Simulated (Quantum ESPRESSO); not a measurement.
Crystal: Na2Te.

```
Te Na
1.0
     0.00000    3.65700    3.65700
     3.65700    0.00000    3.65700
     3.65700    3.65700    0.00000
Te Na
1 2
Direct
  0.00000 0.00000 0.00000
  0.75000 0.75000 0.75000
  0.25000 0.25000 0.25000
```

Base run:

```yaml
Program: Quantum ESPRESSO 7.5
Functional: PBE
Potentials_or_basis: SSSP 1.3 efficiency PBE
Cutoff: 748 eV
Density_cutoff: 5987 eV
k_mesh: 6 × 6 × 6
Occupations: fermi-dirac, width 0.05 eV
Spin: no spin polarisation
```

Its results: band gap on the k mesh 2.04 eV, direct; pressure 0.2 GPa.

Task: The run is repeated on the same cell with these changes: functional from PBE to PBEsol; potentials or basis from SSSP 1.3 efficiency PBE to GBRV 1.5 PBEsol; cutoff from 748 eV to 612 eV; density cutoff from 5987 eV to 4898 eV. What comes out?

Result: Band gap on the k mesh 1.94 eV, direct; pressure -0.5 GPa.

Caveats: spin-orbit coupling is left out, which moves the levels of the heavy elements.

Wall times with 3 atoms in the input: PBE single point, 17 s; PBEsol band structure, 32 s. They ran on 2 MPI ranks of Intel Xeon 6975P-C (Granite Rapids). This isn't a like-for-like benchmark. The hosts were shared with other jobs, which can slow a run.
